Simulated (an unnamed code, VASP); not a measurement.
BAs: VASP beside the unnamed code

```
CELL_PARAMETERS angstrom
1.26384 3.15959 3.15959
3.15959 1.26384 3.15959
3.15959 3.15959 1.26384
ATOMIC_POSITIONS crystal
B 0.00000 0.00000 0.00000
As 0.75000 0.75000 0.75000
```

Alike in both runs: task single point; functional r2SCAN; k mesh 12 × 12 × 12; occupations gaussian, width 0.05 eV; no spin polarisation.

|  | VASP | unnamed code |
| --- | --- | --- |
| version | VASP 6.6.1 | unnamed code |
| potentials or method | VASP PAW PBE potentials, release 64 (B, As) | scalar-relativistic, plane waves, PAW |
| plane-wave cutoff (eV) | 520 | 500 |
| valence electrons in the cell | 8 | 18 |

```tsv
	VASP	unnamed code	unnamed code less VASP
gap on the k mesh at the Fermi level (eV)	none	none	-
rms of the force components (eV/Å)	1.590	1.518	-0.0724
```

Atom by atom the forces differ by 0.072 eV/Å (rms over components). A gap of «none» marks a metal or a gap that the smearing closes. The functional is the same, so the differences come from potentials, cutoffs and numerics. The two sets of potentials don't hold the same shells in valence.

Caveats: the PAW data sets were made with another functional, which shifts forces and pressure a little (VASP).
